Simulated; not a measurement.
A 3-atom cell of Rb2O started from a crystallographic database, relaxed with r2SCAN, was run in a PAW code under altered settings. All numbers are computed, without spin polarisation but where a row says otherwise.

```xyz
3
Lattice="0.0000 3.3747 3.3747 3.3747 0.0000 3.3747 3.3747 3.3747 0.0000" Properties=species:S:1:pos:R:3 pbc="T T T"
Rb    1.6874    1.6874    1.6874
Rb    5.0621    5.0621    5.0621
O     0.0000    0.0000    0.0000
```

The base run's other keys:
```yaml
kpoints:
  mp_grid: { grid: [4, 4, 4] }
hamiltonian:
  xc: hse06
scf:
  occupations: { method: fixed }
  n_extra_bands: 4
```

It takes 14 iterations with 1459 plane waves at 420 eV and 8 k points, and leaves a mean stress of +0.29 GPa. The gap over this mesh is 2.681 eV.

Outcomes, with energy and stress as changes against the base:

| setting | outcome | ΔF (meV/atom) | Δ mean stress (GPa) | gap on the mesh (eV) | iterations |
| --- | --- | --- | --- | --- | --- |
| scf.exx.ecutfock_ratio: 4 | converged | 0.0 | 0.0 | 2.681 | 14 |
| PBE hybrid, exx coeff 0.15, omega 0.3 1/Å | converged | – | +0.4 | 2.060 | 11 |
| PBE hybrid, exx coeff 0.75, omega 0.3 1/Å | converged | – | -2.0 | 4.665 | 23 |
| PBE hybrid, exx coeff 0.35, unscreened | converged | – | -0.5 | 4.211 | 15 |
| scf.occupations: fermi_dirac 0.2 | converged | 0.0 | 0.0 | 2.681 | 18 |
| scf.max_iter: 2 | not converged | – | – | – | 2 |

A dash marks a value that wasn't obtained or can't be compared. Stress is positive in compression.

- PBE hybrid, exx coeff 0.15, omega 0.3 1/Å. That is 15 % exact exchange, screened with ω = 0.3 1/Å, against HSE06's 25 % screened at 0.208 1/Å. The mean stress moves by +0.4 GPa and the gap on the mesh by -0.621 eV (to 2.060). Totals of different functionals aren't comparable.
- PBE hybrid, exx coeff 0.75, omega 0.3 1/Å. That is 75 % exact exchange, screened with ω = 0.3 1/Å, against HSE06's 25 % screened at 0.208 1/Å. The mean stress moves by -2.0 GPa and the gap on the mesh by +1.984 eV (to 4.665). Totals of different functionals aren't comparable.
- PBE hybrid, exx coeff 0.35, unscreened. That is 35 % exact exchange, at all ranges, against HSE06's 25 % screened at 0.208 1/Å. The mean stress moves by -0.5 GPa and the gap on the mesh by +1.530 eV (to 4.211). Totals of different functionals aren't comparable.
- scf.max_iter: 2. The run did not converge. It stopped after 2 iterations; the base needs 14. Nothing that it printed is a property of the solid. Error: did not converge after 2 iterations: dr2 = 3.23e-3 (threshold 1.00e-7), under the density mixer `msr1`, which `scf.mixing.algorithm: auto` chose by the deck's other keys (type `scf.mixing.algorithm: msr1` to keep it); this SCF is the semilocal warm-up of a hybrid solve, ahead of its exchange loop […]

Within 1 meV an atom, 0.1 GPa and 0.005 eV of the base stay: scf.exx.ecutfock_ratio: 4; scf.occupations: fermi_dirac 0.2.

The stress of a hybrid is loosely converged in these runs.

The meshes of the hybrids are coarse, so their gaps aren't converged to the digits shown.

Time and hardware: 7 timed runs behind this (inputs of 3 atoms; 1 unconverged or failed) lasted 1.1 to 8.1 s of wall time each (median 6.1 s), on 4 threads (processor not recorded). For example: HSE06 single point, 6 s. Launch command: `dft run input.yaml --threads 4 --pin off --max-ram 3686MiB --backend cpu --events-out ev --progress --plain --runs-dir out`. The program was a development build.
